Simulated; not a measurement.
Polymorphs of BaSrO2

Computed with DFT PBE, scalar-relativistic, plane waves, PAW. Settings: cutoff 420 eV, Γ-centred meshes spaced at most about 0.3 Å⁻¹, and about 0.25 Å⁻¹ or finer for metals (2π included), Gaussian smearing. Spin is collinear in cells that carry moments; the others ran without spin or lost their moments.

Formation energies are uncorrected and refer to the elements' standard structures at the same level (O₂ as a molecule).

All energies are static (0 K, no zero-point motion). Larger cells and other orderings weren't all tried, so the list isn't exhaustive. Kohn–Sham gaps at this level usually fall short of measured ones. Another magnetic order may lie lower.

Invented guesses and database cells were relaxed alike, and ends that match in structure, energy and magnetic state were merged. ΔE counts from the first row. Coordination counts O atoms around Ba and Sr (those within 1.25 times the shortest such distance or 1.15 times the sum of covalent radii; the shortest distance is added where it is long for a bond). The ends were matched against large subsets of the Crystallography Open Database and the Materials Project, so a missing match doesn't prove that a structure is unreported.

| # | reached from | type and space group | atoms | Å³/atom | coordination | ΔE (meV/atom) | gap on mesh (eV) | moments | in databases |
| --- | --- | --- | --- | --- | --- | --- | --- | --- | --- |
| 1 | a Materials Project cell | R-3m (No. 166) | 4 | 19.5 | Ba 6, Sr 6 | 0 | 2.75 | none | Materials Project |
| 2 | a Materials Project cell | P4/mmm (No. 123) | 4 | 19.7 | Ba 6, Sr 6 | 24 | 2.29 | none | Materials Project |
| 3 | random cell | P6/mmm (No. 191) | 4 | 31.0 | Ba 12 from 4.6 Å, Sr 6 | 1921 | 0.00 | parallel, 0.7 μB | no match |

The lowest: Space group R-3m (No. 166), trigonal, a = 3.803 Å, c = 18.717 Å. Ba is surrounded by 6 O at 2.75 Å, 6 Ba at 3.80 Å and 6 Sr at 3.81 Å; Sr has 6 O at 2.64 Å, 6 Sr at 3.80 Å and 6 Ba at 3.81 Å; O is surrounded by 3 Sr at 2.64 Å and 3 Ba at 2.75 Å. Its energy over the elements is −2.598 eV/atom. A negative formation energy is needed for stability but isn't enough: competing phases decide. Materials Project cells can be hypothetical, and an observed structure of this formula, if there is one, may be missing.

```
Ba Sr O
1.0
     1.90131    1.09772    6.23891
    -1.90131    1.09772    6.23891
     0.00000   -2.19544    6.23891
Ba Sr O
1 1 2
Direct
  0.00000 0.00000 0.00000
  0.50000 0.50000 0.50000
  0.75484 0.75484 0.75484
  0.24516 0.24516 0.24516
```

The second: Space group P4/mmm (No. 123), tetragonal, a = 3.822 Å, c = 5.399 Å. Ba has 6 O at 2.70 Å, 8 Sr at 3.82 Å and 4 Ba at 3.82 Å; Sr is surrounded by 6 O at 2.70 Å, 8 Ba at 3.82 Å and 4 Sr at 3.82 Å; O on its first site has 2 Ba at 2.70 Å and 4 Sr at 2.70 Å; O on its second site is surrounded by 2 Sr at 2.70 Å and 4 Ba at 2.70 Å. Counting O atoms around Ba and Sr, the first and the second both have Ba 6, Sr 6. Cells relaxed within their symmetry can be saddle points. Some candidate types were left out of the draw beforehand, so a known form may be missing.
